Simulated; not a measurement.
# Ga2AsP (R3m), two-dimensional strain map

The calculation used DFT LDA, scalar-relativistic, plane waves, PAW. Cutoff 420 eV, Γ-centred 12×12×12 k-points, Gaussian smearing of 0.05 eV. No spin polarisation. Energies are free energies at this smearing, counted from the undisturbed cell; pressure is positive in compression.

The starting cell (as given, not relaxed at this level; it stands at -2.5 GPa, and it needn't be the usual structure):

```
Ga P As
1.0
     1.96511    1.13456    6.41726
    -1.96511    1.13456    6.41726
     0.00000   -2.26911    6.41726
Ga P As
2 1 1
Direct
  0.99756 0.99756 0.99756
  0.50249 0.50249 0.50249
  0.62502 0.62502 0.62502
  0.12493 0.12493 0.12493
```

The cell is strained by p along both x and y and by q along z, fractional coordinates fixed. Points are written (p, q).

Energy above the undisturbed cell in meV/atom (a dash: not computed):

```csv
p \ q,-0.050,0.000,0.050
-0.050,?,43.2,69.0
0.000,18.3,0.0,?
0.050,95.4,89.2,140.4
```

**Question.** Fill in the withheld energies.

**Answer.** (-0.050, -0.050): 79.6; (0.000, 0.050): 41.5.

Cost: 9 runs of about 16 core-minutes in all, on AMD EPYC (Zen 3) (shared hosts).